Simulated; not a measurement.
## HgTe: the effect of functional

Crystal: HgTe.

```
CELL_PARAMETERS angstrom
0.00000 3.13702 3.13702
3.13702 0.00000 3.13702
3.13702 3.13702 0.00000
ATOMIC_POSITIONS crystal
Hg 0.00000 0.00000 0.00000
Te 0.50000 0.50000 0.50000
```

Measurements of this composition are mostly on another form, of space group No. 216.

The cell isn't the ideal one: volume scaled by 0.96.

Alike in all runs:

- Program: an electronic-structure code
- Task: single point
- Potentials or basis: all-electron LAPW, scalar-relativistic
- Cutoff: 194 eV (chosen from the basis error)
- Basis error allowed: 0.001 eV/atom
- k mesh: 7 × 7 × 7
- Occupations: fermi-dirac, width 0.05 eV
- Spin: no spin polarisation

Question: One run gave: pressure -5.5 GPa. Which functional did it use?
A. r2SCAN
B. LDA
C. PBEsol

Answer: C.

```tsv
functional	pressure (GPa)
LDA	-7.0
PBEsol	-5.5
r2SCAN	-3.8
```

Runs at the PBE level aren't shown here.

Timing: 3 timed runs behind this (inputs of 2 atoms) took 5.5 to 8.5 s of wall time each, on one thread of AMD EPYC 7R43 (Zen 3). The hosts were shared, so the times are rough. The program was a development build.
